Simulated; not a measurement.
TaP:

```xyz
4
Lattice="-1.6625 1.6625 5.7007 1.6625 -1.6625 5.7007 1.6625 1.6625 -5.7007" Properties=species:S:1:pos:R:3 pbc="T T T"
Ta    0.0000    0.0000    8.5463
Ta    1.6625    0.0000    5.6960
P     0.0000    0.0000    1.8974
P     0.0000    1.6625    4.7477
```

The cell is a database's computed one.

```yaml
Program: an electronic-structure code
Task: relaxation of cell and atoms
Functional: BLYP
Dispersion: D3(BJ)
Potentials_or_basis: built-in PAW
Cutoff: "420 eV (not typed: the program's choice for these potentials)"
k_mesh: 11 × 11 × 11
Occupations: fermi-dirac, width 0.05 eV
Spin: no spin polarisation
```

At the start: volume 15.76 Å³/atom.

Problem. Where does the relaxation end?

Solution. It ends after 5 steps and the volume is 15.43 Å³/atom (-2.1 %); space group I4_1md (No. 109, to 0.05 Å).

The path:
```tsv
step	energy change (eV)	largest force (eV/Å)	volume (Å³)
1	0.0000	0.0063	63.02
2	-0.0081	0.0284	60.82
3	-0.0181	0.0018	61.74
4	-0.0182	0.0014	61.72
5	-0.0179	0.0015	61.72
```

Final structure:
```cif
data_structure
_symmetry_space_group_name_H-M 'P 1'
_symmetry_Int_Tables_number 1
_cell_length_a 6.1036
_cell_length_b 6.1036
_cell_length_c 6.1036
_cell_angle_alpha 148.546
_cell_angle_beta 148.546
_cell_angle_gamma 45.080
_cell_volume 61.72
loop_
_atom_site_label
_atom_site_type_symbol
_atom_site_fract_x
_atom_site_fract_y
_atom_site_fract_z
_atom_site_occupancy
Ta1 Ta 0.74940 0.74940 0.00000 1
Ta2 Ta 0.49940 0.99940 0.50000 1
P1 P 0.16661 0.16661 0.00000 1
P2 P 0.91661 0.41661 0.50000 1
```

Caveat: the plane-wave basis is chosen anew once the cell has moved, so the energies of steps on either side of that aren't comparable; pairwise dispersion overbinds metals, which lowers pressure and volume; the PAW data sets come from PBE, with cores solved anew for the run's functional, which leaves a small shift of forces and pressure.

Time and hardware: the BLYP+D3(BJ) cell relaxation behind this (4 atoms in its input) took 35 s on 2 threads of Intel Xeon 6975P-C (Granite Rapids), with a peak memory of 0.57 GiB. The command was `dft run input.yaml --threads 2 --pin off --max-ram 5632MiB --backend cpu --events-out ev --progress --plain --runs-dir out`. The host was shared, so the time is rough. The program was a development build.
